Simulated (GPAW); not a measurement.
Set up this calculation in GPAW 26.7.0, as an ASE script.

- Task: single point
- Functional: AM05
- Potentials or basis: PAW data sets generated in the run's folder for this functional
- Cutoff: 600 eV
- Basis: pw
- k mesh: 4 × 4 × 4
- Occupations: fermi-dirac, width 0.01 eV
- Spin: no spin polarisation
- Maxiter: 150

The structure of Sr3SnO lies in Sr3SnO.cif:

```cif
data_Sr3SnO
_cell_length_a 5.18737615
_cell_length_b 5.18737615
_cell_length_c 5.18737615
_cell_angle_alpha 90.00000000
_cell_angle_beta 90.00000000
_cell_angle_gamma 90.00000000
_space_group_name_H-M_alt 'P1'
_space_group_name_Hall 'P 1'
_space_group_IT_number 1
loop_
_space_group_symop_operation_xyz
'x,y,z'
loop_
_atom_site_label
_atom_site_type_symbol
_atom_site_symmetry_multiplicity
_atom_site_Wyckoff_symbol
_atom_site_fract_x
_atom_site_fract_y
_atom_site_fract_z
_atom_site_occupancy
Sn1 Sn 1 a 0.0000000000 0.0000000000 0.0000000000 1
Sr1 Sr 1 a 0.5000000000 0.5000000000 0.0000000000 1
Sr2 Sr 1 a 0.5000000000 0.0000000000 0.5000000000 1
Sr3 Sr 1 a 0.0000000000 0.5000000000 0.5000000000 1
O1 O 1 a 0.5000000000 0.5000000000 0.5000000000 1
```

The cell isn't the ideal one: volume scaled by 1.04.

These files were run (other wordings do the same):

run.py

```python
from ase.dft.bandgap import bandgap
from ase.io import read, write
from ase.units import GPa
from gpaw import GPAW, PW, setup_paths

setup_paths.insert(0, '.')

atoms = read('Sr3SnO.cif')

calc = GPAW(mode=PW(600),
            xc='AM05',
            kpts={'size': (4, 4, 4), 'gamma': True},
            occupations={'name': 'fermi-dirac', 'width': 0.01},
            nbands=41,
            convergence={'density': 1e-05, 'energy': 1e-05},
            maxiter=150,
            txt='gpaw.txt')
atoms.calc = calc
energy = atoms.get_potential_energy()
forces = atoms.get_forces()
stress = atoms.get_stress()
calc.write('gs.gpw')
write('result.traj', atoms)
print(f'Energy: {energy:.6f} eV')
print('Forces (eV/A):')
print(forces.round(4))
print('Stress (GPa):', (stress / GPa).round(3))
print('Fermi level:', round(calc.get_fermi_level(), 4), 'eV')
print(f'Gap: {bandgap(calc)[0]:.4f} eV, direct: {bandgap(calc, direct=True)[0]:.4f} eV')
```

Potentials or basis: PAW data sets generated in the run's folder for this functional, pw.

Launch:

```console
$ gpaw-setup -f AM05 O Sn Sr
$ OMP_NUM_THREADS=1 python run.py
```

It gave:

The pressure is -2.4 GPa and the band gap on the k mesh is none (metal or under the smearing width).

Caveat: the cutoff is short for stress and forces, so pressures can be off by a GPa or more.

It took 22 s on 1 thread of Intel(R) Xeon(R) 6975P-C (Granite Rapids), on a shared host, peak memory 0.22 GiB.
